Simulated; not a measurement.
**CsCaH₃: vacancy migration on the Cs sublattice**

Computed with DFT PBEsol, scalar-relativistic, plane waves, PAW. The runs took a 420 eV cutoff, a Γ-centred 4×4×4 mesh and Gaussian smearing (0.05 eV). No spin polarisation.

The perfect supercell:

```
Cs Ca H
1.0
    -4.54058    4.54058    4.54058
     4.54058   -4.54058    4.54058
     4.54058    4.54058   -4.54058
Cs Ca H
4 4 12
Direct
  0.00000 0.50000 0.50000
  0.50000 0.00000 0.50000
  0.50000 0.50000 0.00000
  0.00000 0.00000 0.00000
  0.50000 0.50000 0.50000
  0.00000 0.00000 0.50000
  0.00000 0.50000 0.00000
  0.50000 0.00000 0.00000
  0.25000 0.50000 0.25000
  0.75000 0.00000 0.25000
  0.75000 0.50000 0.75000
  0.25000 0.00000 0.75000
  0.50000 0.25000 0.25000
  0.00000 0.75000 0.25000
  0.00000 0.25000 0.75000
  0.50000 0.75000 0.75000
  0.75000 0.75000 0.50000
  0.25000 0.25000 0.50000
  0.25000 0.75000 0.00000
  0.75000 0.25000 0.00000
```

Atom 1 (Cs) is removed, leaving a vacancy of charge -1 (uniform background), and atom 2 jumps 4.54 Å into it. The vacancy and the half-way point are each relaxed at fixed cell, keeping their symmetry. The supercell is small, and one in 4 of its Cs atoms is missing. It repeats after two jumps, so the jumping atom has a vacancy on both sides, which can shift the barrier from that beside a lone vacancy.

(1) How high does the half-way point lie?

## Answers

(1) 1.68 eV above the relaxed vacancy, with the jumping atom 0.00 Å off the straight line, where the cell's symmetry pins it, so a bent path, which could be lower, wasn't tried. This is the barrier if that point is a first-order saddle, which wasn't checked.

Cost: 2 runs of about 0.76 core-minutes in all, on AMD EPYC 9R45 (Zen 5) (shared hosts).